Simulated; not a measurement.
A relaxation computed with an electronic-structure code, from input to last step.

```yaml
crystal:
  lattice:
    - [2.4935002839, 1.4396230601, 2.06267]
    - [-2.4935002839, 1.4396230601, 2.06267]
    - [0.0, -2.8792461203, 2.06267]
  atoms:
    - { symbol: Li, position: [0.5, 0.5, 0.5] }
    - { symbol: Pb, position: [0.0, 0.0, 0.0] }
basis:
  ecutwfc: 420
kpoints:
  mp_grid: { grid: [12, 12, 12] }
hamiltonian:
  xc: pbe
scf:
  occupations: { method: gaussian, width: 0.1 }
output:
  forces: true
  stress: true
  eigenvalues: true
relax:
  adjacent_minimum: "off"
  f_tol: 0.005
  max_steps: 80
  cell: { stress_tol: 0.05 }
```

```bash
dft run input.yaml --threads 1 --pin off --max-ram 2560MiB --backend cpu --events-out ev --progress --plain --runs-dir out
```

Method: DFT PBE, scalar-relativistic, plane waves, PAW.

Of 5 frames 4 are shown, positions in Å and forces in eV/Å; the SCF threshold varies from step to step. Steps run on the plane waves of an earlier cell, with a Pulay correction in the pressure. The basis is chosen afresh for the last frame, the zero of the energies, and at times for earlier ones too; energy and pressure step there, also at an unchanged geometry.

```xyz
2
Lattice="2.4935 1.4396 2.0627 -2.4935 1.4396 2.0627 0.0000 -2.8792 2.0627" Properties=species:S:1:pos:R:3:forces:R:3 pbc="T T T" step=1 free_energy_over_end_meV_per_atom=2.15 pressure_GPa=0.97
Li    0.0000    0.0000    3.0940    0.0000    0.0000    0.0000
Pb    0.0000    0.0000    0.0000    0.0000    0.0000    0.0000
2
Lattice="2.5290 1.4601 2.0766 -2.5290 1.4601 2.0766 0.0000 -2.9203 2.0766" Properties=species:S:1:pos:R:3:forces:R:3 pbc="T T T" step=2 free_energy_over_end_meV_per_atom=0.23 pressure_GPa=-0.22
Li    0.0000    0.0000    3.1149    0.0000    0.0000    0.0000
Pb    0.0000    0.0000    0.0000    0.0000    0.0000    0.0000
2
Lattice="2.5257 1.4582 2.0694 -2.5257 1.4582 2.0694 0.0000 -2.9164 2.0694" Properties=species:S:1:pos:R:3:forces:R:3 pbc="T T T" step=3 free_energy_over_end_meV_per_atom=0.08 pressure_GPa=-0.03
Li    0.0000    0.0000    3.1041    0.0000    0.0000    0.0000
Pb    0.0000    0.0000    0.0000    0.0000    0.0000    0.0000
2
Lattice="2.5277 1.4593 2.0645 -2.5277 1.4593 2.0645 0.0000 -2.9187 2.0645" Properties=species:S:1:pos:R:3:forces:R:3 pbc="T T T" step=5 free_energy_over_end_meV_per_atom=0.00 pressure_GPa=0.00
Li    0.0000    0.0000    3.0968    0.0000    0.0000    0.0000
Pb    0.0000    0.0000    0.0000    0.0000    0.0000    0.0000
```

It took 8.7 s on 1 thread of AMD EPYC 9R45 96-Core Processor (Zen 5) (shared host), peak memory 0.47 GiB.

Spin–orbit coupling is left out, which can shift energies with elements as heavy as these.